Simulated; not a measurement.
Ti3Ag: frozen-core PAW against all-electron methods

```
Ti Ag
1.0
     4.18700    0.04187    0.04187
     0.04187    4.18700    0.04187
     0.03950    0.03950    3.95000
Ti Ag
3 1
Direct
  0.00000 0.50000 0.50000
  0.50000 0.00000 0.50000
  0.50000 0.50000 0.00000
  0.00000 0.00000 0.00000
```

Atoms are numbered in the order listed.

The cell comes from COD entry 1509562, which wasn't checked; take it as a given geometry. The listed cell was then made from it by scaling, straining or moving an atom.

Spin polarisation is left out, and whether a magnetic state lies lower isn't shown here.

All numbers are computed: DFT, LDA, PAW with the program's default frozen-core files, scalar-relativistic; DFT, LDA, all-electron PAW with datasets made for the crystal, scalar-relativistic; DFT, LDA, all-electron LAPW, scalar-relativistic.

For PAW: a Γ-centred 9×9×9 k mesh, Fermi–Dirac smearing of 0.08 eV, cutoff 420 eV, no spin polarisation; the PAW files were made with PBE, and the program remakes their frozen cores for this functional. The crystal-made all-electron datasets (AE datasets) take a cutoff of 260 eV at this cell. LAPW targets a basis error of 0.5 meV/atom. The runs share mesh, smearing and spin set-up. Plane-wave (PAW) pressures include the program's estimate of the Pulay term.

Stress and pressure are positive in compression.

The change that made this cell: equal xy, yz and zx engineering shear strains of +2 %.

No spin–orbit coupling: at heavy atoms the gradients can be off by tens of per cent for that reason.

In a metal, gradients converge slowly with the k mesh: the values move by tens of per cent from one mesh to another, at times in sign, so only the comparison on one mesh counts.

```
                                               quantity     PAW  AE datasets    LAPW
                                         pressure (GPa)   -9.80        -9.80   -9.81
                                        stress xx (GPa)  -10.53       -10.53  -10.53
                                        stress zz (GPa)   -8.35        -8.36   -8.36
                                        stress yz (GPa)   -0.44        -0.44   -0.44
                                        stress xz (GPa)   -0.44        -0.44   -0.44
                                        stress xy (GPa)   -0.51        -0.51   -0.51
largest principal field gradient Vzz at Ti3 (10²¹ V/m²)   -1.13        -1.24       –
```

PAW's pressure differs from the LAPW value by about 0.01 GPa or less. Datasets made for the crystal and LAPW share parts of one code, so their agreement isn't an independent check.

Timing: 3 timed runs behind this (inputs of 4 atoms) took 23 s to 3 min of wall time each, on one thread of Arm Neoverse V2. Launch command: `dft run input.yaml --threads 1 --pin off --max-ram 4096MiB --backend cpu --events-out ev --progress --plain --runs-dir out`. The hosts were shared with other jobs. The program was a development build.
